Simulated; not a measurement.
La3AlN: single point with PBE

The system is La3AlN.

```xyz
5
Lattice="5.0975 0.0000 0.0000 0.0000 5.0975 0.0000 0.0000 0.0000 5.0975" Properties=species:S:1:pos:R:3 pbc="T T T"
La    2.5427    0.0048    2.5359
La    0.0001    2.5424    2.5869
La    2.5703    2.4880   -0.0074
Al   -0.0282    0.0153    0.0318
N     2.5653    2.6141    2.5299
```

The cell comes from a database or a generator and needn't be the stable form of this composition.

The cell isn't the ideal one: atoms moved at random, drawn with an rms of 0.05 Å.

```json
{"Program": "unnamed code", "Task": "single point", "Functional": "PBE", "Potentials or basis": "built-in PAW", "Cutoff": "420 eV (not typed: the program's choice for these potentials)", "k mesh": "5 × 5 × 5", "Occupations": "fermi-dirac, width 0.05 eV", "Spin": "no spin polarisation"}
```

```json
{"Pressure": "0.0 GPa", "Largest force": "0.363 eV/Å", "Band gap on the k mesh": "none (metal or under the smearing width)"}
```

Forces in eV/Å, atoms in the order of the input:
```
La   0.012 -0.073 -0.008
La   0.049  0.155 -0.145
La  -0.063  0.289  0.103
Al   0.066 -0.031 -0.059
N   -0.064 -0.341  0.109
```

Stress tensor (GPa, compression positive):
```
 0.06 -0.03 -0.02
-0.03  0.11 -0.02
-0.02 -0.02 -0.02
```

Levels at points of the mesh, in eV from the Fermi level:
| k point | band 16 | band 17 | band 18 | band 19 | band 20 | band 21 | band 22 | band 23 | band 24 | band 25 |
| --- | --- | --- | --- | --- | --- | --- | --- | --- | --- | --- |
| (0.00, 0.00, 0.00) | -1.54 | -1.46 | -0.92 | -0.92 | -0.80 | -0.71 | -0.67 | 0.85 | 0.86 | 0.87 |

Run time: 13 s on 2 threads of Arm Neoverse V2, on a shared host, peak memory 0.47 GiB.

The run has no spin-orbit coupling, so splittings on La are missing.
